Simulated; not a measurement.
**Two-dimensional strain map in KScO$_{2}$**

All numbers below come from DFT LDA, scalar-relativistic, plane waves, PAW. The runs took a 420 eV cutoff, a Γ-centred 9×9×9 mesh and Gaussian smearing (0.05 eV). No spin polarisation. Energies are free energies at this smearing, counted from the undisturbed cell; pressure is positive in compression.

The starting cell (as given, not relaxed at this level; it stands at -7.0 GPa, and it needn't be the usual structure):

```yaml
crystal:
  lattice:
    - [1.61061, 0.92989, 6.10781]
    - [-1.61061, 0.92989, 6.10781]
    - [0.00000, -1.85978, 6.10781]
  atoms:
    - { symbol: K, position: [0.00000, 0.00000, 0.00000] }
    - { symbol: Sc, position: [0.50000, 0.50000, 0.50000] }
    - { symbol: O, position: [0.77383, 0.77383, 0.77383] }
    - { symbol: O, position: [0.22617, 0.22617, 0.22617] }
```

The cell is strained by p along both x and y and by q along z, fractional coordinates fixed. Points are written (p, q).

Energy above the undisturbed cell in meV/atom (a dash: not computed):

```csv
p \ q,-0.080,-0.040,0.000,0.040,0.080
-0.080,220.1,136.8,100.6,105.4,145.7
-0.040,55.9,6.5,-3.7,20.7,75.3
0.000,14.5,-9.1,0.0,38.1,101.8
0.040,65.0,60.9,83.9,131.4,200.5
0.080,183.4,193.9,226.8,280.2,352.0
```

Pressure in GPa:

| p \ q | -0.080 | -0.040 | 0.000 | 0.040 | 0.080 |
| --- | --- | --- | --- | --- | --- |
| -0.080 | 39.9 | 28.7 | 19.6 | 12.2 | 6.2 |
| -0.040 | 18.1 | 10.2 | 3.7 | -1.5 | -5.6 |
| 0.000 | 3.1 | -2.5 | -7.0 | -10.5 | -13.3 |
| 0.040 | -7.3 | -11.1 | -14.1 | -16.4 | -18.2 |
| 0.080 | -14.2 | -16.7 | -18.6 | -20.1 | -21.1 |

Gap on the k-mesh in eV:

```
 p \ q  -0.080  -0.040  0.000  0.040  0.080
-0.080    3.59    3.53   3.41   3.23   3.00
-0.040    3.66    3.63   3.54   3.41   3.23
 0.000    3.62    3.62   3.56   3.46   3.31
 0.040    3.43    3.52   3.49   3.41   3.30
 0.080    3.20    3.28   3.32   3.28   3.19
```

Run times: 25 of the runs behind this (LDA single point; inputs of 4 atoms) took 2.1 to 3.3 s of wall time each (median 2.6 s), on one thread (processor not recorded). The program was a development build.
